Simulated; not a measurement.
Crystal: BN.

```
N B
1.0
     2.49824    0.00000    0.00000
    -1.24912    2.16354    0.00000
     0.00000    0.00000    6.63570
N B
2 2
Direct
  0.66667 0.33333 0.25000
  0.33333 0.66667 0.75000
  0.66667 0.33333 0.75000
  0.33333 0.66667 0.25000
```

Base run:

```yaml
Program: an electronic-structure code
Functional: PBEsol
Potentials_or_basis: all-electron LAPW, scalar-relativistic
Cutoff: 480 eV (chosen from the basis error)
Basis_error_allowed: 0.002 eV/atom
k_mesh: 12 × 12 × 4
Occupations: fermi-dirac, width 0.05 eV
Spin: no spin polarisation
```

Its results: band gap on the k mesh 4.18 eV, indirect (least direct gap 4.60 eV); pressure 2.1 GPa.

Problem. The run is repeated on the same cell with these changes: functional from PBEsol to r2SCAN. What comes out?

Solution. Band gap on the k mesh 4.84 eV, indirect (least direct gap 5.28 eV); pressure 1.1 GPa.

r2SCAN gives the wider gap, since meta-GGAs in the generalised Kohn-Sham scheme recover part of the derivative discontinuity.

Caveats: this functional lacks dispersion, which binds the layers, so the pressure and a relaxed spacing across them are unreliable (some runs).

Wall-clock times with 4 atoms in the input: PBEsol band structure, 21 s; r2SCAN band structure, 23 s. They ran on 2 threads of Intel Xeon at 2.5 GHz (Skylake/Cascade Lake). The times give a sense of scale, and aren't a controlled comparison. The hosts were shared, and the program was a development build.
